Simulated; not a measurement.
Relaxing Sn₁₂TeSe₂₃

The calculation used DFT PBE, scalar-relativistic, plane waves, PAW. Settings: 420 eV cutoff, 2×2×2 k-mesh, shifted by half a step, Gaussian smearing of 0.01 eV, collinear spin.

What was changed: Te on a Se site (Wyckoff letter d), charge +1, atoms relaxed at the host's cell.

Spin-orbit coupling is left out, which matters for the bands and energies of heavy elements.

In a supercell of 36 atoms the defect feels its periodic images.

Command:

```bash
dft run input.yaml --threads 4 --pin off --max-ram 10240MiB --backend cpu --events-out ev --progress --plain --runs-dir out
```

Input:

```yaml
crystal:
  lattice:
    - [-3.871672315, -6.70593316, 6.9711010488]
    - [7.7433446302, 1.0e-10, 6.9711010488]
    - [-3.8716723151, 6.70593316, 6.9711010488]
  atoms:
    - { symbol: Sn, position: [0.6674656324, 0.1688134505, 0.1671593789] }
    - { symbol: Sn, position: [0.4999850744, 0.9996221784, 0.5004193832] }
    - { symbol: Sn, position: [0.8335065974, 0.3334267242, 0.8329769143] }
    - { symbol: Sn, position: [0.5002435655, 0.5009179937, 0.002191871] }
    - { symbol: Sn, position: [0.8312675989, 0.8351815631, 0.3271548271], spin: 0.25 }
    - { symbol: Sn, position: [0.0012062043, 0.0017634076, -0.000221751] }
    - { symbol: Sn, position: [0.3353163561, 0.3336824297, 0.3343658991] }
    - { symbol: Sn, position: [0.6605630578, 0.6639576421, 0.668370767], spin: 0.25 }
    - { symbol: Sn, position: [0.1683196303, 0.1664112479, 0.668189253] }
    - { symbol: Sn, position: [0.1660427171, 0.6668482919, 0.1668286729] }
    - { symbol: Sn, position: [1.0025590431, 0.4938850201, 0.500912734], spin: 0.25 }
    - { symbol: Sn, position: [0.3328336613, 0.834646975, 0.8351936604] }
    - { symbol: Te, position: [0.7408956545, 0.5778764342, 0.4086161898], spin: 0.25 }
    - { symbol: Se, position: [0.5878816929, 0.4218031508, 0.7613443498] }
    - { symbol: Se, position: [0.9251882096, 0.7593948283, 0.0861355685] }
    - { symbol: Se, position: [0.5883968431, 0.928039046, 0.2547430934] }
    - { symbol: Se, position: [0.9259295887, 0.252790532, 0.5920855176] }
    - { symbol: Se, position: [0.0944623021, 0.4213010475, 0.2553189298] }
    - { symbol: Se, position: [0.4192062315, 0.7587318047, 0.592759824] }
    - { symbol: Se, position: [0.7576530934, 0.0912699886, 0.9248750692] }
    - { symbol: Se, position: [0.2579691769, 0.591060714, 0.9245822398] }
    - { symbol: Se, position: [0.2577074051, 0.0914424251, 0.4246523281] }
    - { symbol: Se, position: [0.0910749069, 0.9246548349, 0.7580417069] }
    - { symbol: Se, position: [0.4249407984, 0.258309828, 0.0918292935] }
    - { symbol: Se, position: [0.577511415, 0.2431195558, 0.4114173652] }
    - { symbol: Se, position: [0.4110003049, 0.0767752389, 0.7437584045] }
    - { symbol: Se, position: [0.7445214819, 0.4109998747, 0.0763797332] }
    - { symbol: Se, position: [0.4094647934, 0.5779609702, 0.2443477992] }
    - { symbol: Se, position: [0.7424846854, 0.9066434199, 0.574828245] }
    - { symbol: Se, position: [0.910006662, 0.076198309, 0.2437617902] }
    - { symbol: Se, position: [0.2427426303, 0.4103554875, 0.5768170756] }
    - { symbol: Se, position: [0.5768483393, 0.7434097589, 0.9095225738] }
    - { symbol: Se, position: [0.0767606247, 0.2445388752, 0.9102463605] }
    - { symbol: Se, position: [0.0732234775, 0.7414173547, 0.4093374834] }
    - { symbol: Se, position: [0.9079048673, 0.5760729138, 0.7400883862] }
    - { symbol: Se, position: [0.243273097, 0.9102073242, 0.0779452531] }
  host:
    lattice:
      - [3.8716723151, 0.0, 0.0]
      - [-1.9358361576, 3.35296658, 0.0]
      - [0.0, 0.0, 6.9711010488]
    atoms:
      - { symbol: Sn, position: [0.0, 0.0, 0.0] }
      - { symbol: Se, position: [0.6666666667, 0.3333333333, 0.7712614531] }
      - { symbol: Se, position: [0.3333333333, 0.6666666667, 0.2287385469] }
total_charge: 1
basis:
  ecutwfc: 420
  xc_grid: 2
kpoints:
  mp_grid: { grid: [2, 2, 2], shift: [0.5, 0.5, 0.5] }
hamiltonian:
  xc: pbe
scf:
  occupations: { method: gaussian, width: 0.01 }
output:
  forces: true
  stress: false
  eigenvalues: true
  populations: true
  charged_corrections:
    defect_position: [0.75708715, 0.59042048, 0.42375382]
    epsilon: [[20.9559, 0.0, 0.0], [0.0, 20.9559, 0.0], [0.0, 0.0, 5.144]]
  write_density: true
  write_potential: true
  elf: true
  volumetric_format: npy
magnetization:
  spin_polarized: true
relax:
  adjacent_minimum: "off"
  f_tol: 0.025
  max_steps: 45
```

F is the free energy.

Steps:

```csv
step,F − F(1) (eV),largest force component (eV/Å)
1,0.0000,0.214
2,0.0031,0.182
3,-0.0185,0.043
4,-0.0208,0.026
5,-0.0212,0.022
```

Relaxed structure:

```xyz
36
Lattice="-3.8717 -6.7059 6.9711 7.7433 0.0000 6.9711 -3.8717 6.7059 6.9711" Properties=species:S:1:pos:R:3 pbc="T T T"
Sn   -1.9228   -3.3598    6.9752
Sn    3.8643    0.0013   13.9236
Sn   -3.8675   -0.0008   13.9298
Sn    1.9343   -3.3391    6.9748
Sn    1.9802   -3.3760   13.9587
Sn    0.0116   -0.0035    0.0164
Sn   -0.0154   -0.0075    6.9708
Sn   -0.0019    0.0532   13.9571
Sn   -1.9503    3.3449    6.9847
Sn    3.8759    0.0082    6.9578
Sn   -1.9775   -3.3804   13.9805
Sn    1.9335    3.3717   13.9566
Te    0.0020   -2.2335   12.0691
Se   -1.9356    1.1448   12.3421
Se    1.9599   -5.6017   12.3469
Se    3.8911   -2.2472   12.3379
Se   -3.8798   -2.2478   12.3512
Se    1.9202    1.1211    5.3724
Se    1.9344    1.1456   12.3396
Se   -5.8072    1.1160   12.3460
Se    0.0003    4.4744   12.3455
Se   -1.9346    1.1233    5.3716
Se    3.8749    4.4730   12.3490
Se    0.0010   -2.2320    5.3630
Se   -1.9516   -1.1194    8.5664
Se   -3.8828    2.2264    8.5730
Se    0.0062   -4.4771    8.5719
Se    1.9379   -1.1052    8.5640
Se    1.9295   -1.1165   15.5243
Se   -3.8531   -4.4723    8.5911
Se   -0.0205    2.2179    8.5926
Se   -0.0038    2.2561   15.5601
Se   -1.9251    5.5869    8.5726
Se    3.8825    2.2424    8.5627
Se   -1.9276   -1.1171   15.5302
Se    5.8034   -1.1052    8.5778
```

The run converged. Time: 19 min on 4 threads of Intel(R) Xeon(R) Processor @ 2.70GHz, with other jobs on the host, peak memory 6.8 GiB.